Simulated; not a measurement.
Input of a run:

File input.yaml:

```yaml
crystal:
  lattice:
    - [1.965109438, 1.134556463, 6.4172648725]
    - [-1.965109438, 1.134556463, 6.4172648725]
    - [0.0, -2.269112926, 6.4172648725]
  atoms:
    - { symbol: As, position: [0.87506653, 0.87506653, 0.87506653] }
    - { symbol: Ga, position: [0.49750896, 0.49750896, 0.49750896] }
    - { symbol: Ga, position: [0.0024443, 0.0024443, 0.0024443] }
    - { symbol: P, position: [0.37498022, 0.37498022, 0.37498022] }
kpoints:
  mp_grid: { grid: [8, 8, 8] }
scf:
  occupations: { method: fermi_dirac, width: 0.05 }
hamiltonian:
  xc: pbesol
  pseudopotentials: { kind: all_electron, lapw: { basis_error: 0.002 } }
output:
  forces: true
  stress: true
relax:
  f_tol: 0.01
  max_steps: 60
  cell: { p_target: 30 }
```

Potentials or basis: all-electron LAPW, scalar-relativistic.

The run is started by

```sh
$ dft run input.yaml --threads 2 --pin off --max-ram 8192MiB --backend cpu --events-out ev --progress --plain --runs-dir out
```

(1) What does it give for the band gap on the k mesh?

(2) Estimate the space group after relaxing (to 0.05 Å).

(3) Estimate the relaxed volume.

(4) Predict the relaxed cell.

## Answers

(1) 0.71 eV.

(2) R3m (No. 160).

(3) 16.91 Å³/atom.

(4) a = 6.290 Å, b = 6.290 Å, c = 6.290 Å, α = 33.53°, β = 33.53°, γ = 33.53°.

Caveat: the volume moved by over 15 %.

Timing: the PBEsol cell relaxation behind this (4 atoms in its input) took 4.7 min of wall time on 2 threads of Arm Neoverse V1, with a peak memory of 0.8 GiB. The host was shared, so the time is rough. The program was a development build.
